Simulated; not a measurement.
# SiNi2 as a strained film

Method: DFT PBEsol, scalar-relativistic, plane waves, PAW. Settings: 420 eV cutoff, 12×12×8 k-mesh, Gaussian smearing of 0.10 eV, no spin polarisation.

Starting point, cell and atoms relaxed:

```
CELL_PARAMETERS angstrom
3.86846 0.00000 0.00000
-1.93423 3.35019 0.00000
0.00000 0.00000 4.91699
ATOMIC_POSITIONS crystal
Si 0.33333 0.66667 0.75000
Si 0.66667 0.33333 0.25000
Ni 0.00000 0.00000 0.00000
Ni 0.00000 0.00000 0.50000
Ni 0.33333 0.66667 0.25000
Ni 0.66667 0.33333 0.75000
```

The a-b plane is strained alike in both directions, as on a substrate, while c and the atoms relax within the symmetry that the strain leaves. Stress is positive in compression; energies are free energies at the smearing used, per atom. In a metal the modulus and the response of c depend on the k mesh and the smearing, and in simple metals such as Al they can be off by tens of per cent.

```tsv
strain (%)	c (Å)	σ in plane (GPa)	ΔE (meV/atom)
-6.0	5.2044	37.37	139.13
-4.0	5.0884	23.40	59.45
-2.0	4.9910	11.07	14.30
+0.0	4.9170	-0.01	0.00
+2.0	4.8580	-9.53	13.05
+4.0	4.8103	-17.46	49.64
+6.0	4.7712	-23.88	106.06
```

Task: Get the biaxial modulus twice, from the stresses and from the energies of the innermost pair.

Result: From stress: M = −Δσ/Δε = (11.07 − (-9.53)) / 0.040 = 515 GPa. Two in-plane directions each store σε/2, so the energy density is Mε²: M = (mean ΔE)/(V ε²) = 13.67 meV / (10.621 Å³ × 0.020²) × 0.16022 GPa Å³/meV = 516 GPa. The two agree.

Task: How well does Mε², with M from the stresses, predict the outermost points?

Result: 122.9 meV predicted against 139.1 computed at -6.0 %; 122.9 meV predicted against 106.1 computed at +6.0 %. Compression costs more than stretching, the usual sign of bonds that stiffen as they shorten.

Task: How does c respond, and up to what thickness can a film with 1 % or 2 % misfit stay coherent on a thick substrate?

Result: c answers with ε_c = −0.68 ε. In an isotropic solid that ratio is 2ν/(1 − ν), so ν = r/(2 + r) = 0.25. A film of thickness h stores Mε²h per area, 51.5 mJ/m² per nm at 1 %. The Matthews–Blakeslee balance for pure edge misfit dislocations, h = b/(8πf(1 + ν)) × (ln(h/b) + 1), with b taken as the in-plane vector a = 3.87 Å, solved by iteration, gives 4.1 nm at f = 1 % and 1.4 nm at 2 %. This is an isotropic estimate in which the moduli cancel; the real Burgers vector, glide system, anisotropy and slow kinetics can shift it by a factor of a few, mostly upward.

The film is stiff in the plane and softens steadily from compression to tension. The structure suggests why: Ni and Si alternate in flat honeycomb layers, whose short bonds, probably of Ni 3d–Si 3p character, lie wholly in the strained plane. Every atom sits on a site fixed by symmetry, so equal biaxial strain can't be relieved by internal shifts or buckling, and these bonds must follow the substrate in full.

The response of c is just as uneven. It grows to 5.2044 Å at -6.0 % but shrinks only to 4.7712 Å at +6.0 %, so the ratio of −0.68 describes small strains only. A likely reason is the chain of Ni atoms along c, spaced by half of c: their contacts are already about as short as in elemental nickel, and repulsion increasingly resists further contraction.

Because the strain keeps the hexagonal symmetry, the curves can't show whether a film would instead relax by distorting towards the orthorhombic structure that bulk Ni2Si adopts at room temperature.

Wall times with 6 atoms in the input, where recorded: PBEsol single point, 12 s on one thread of AMD EPYC 7R43 (Zen 3); PBEsol cell relaxation (6 runs), 44 s to 2 min each on one thread of Arm Neoverse V2. Launch command: `dft run input.yaml --threads 1 --pin off --max-ram 2560MiB --backend cpu --events-out ev --progress --plain --runs-dir out`. This isn't a like-for-like benchmark. The hosts were shared, and the program was a development build.
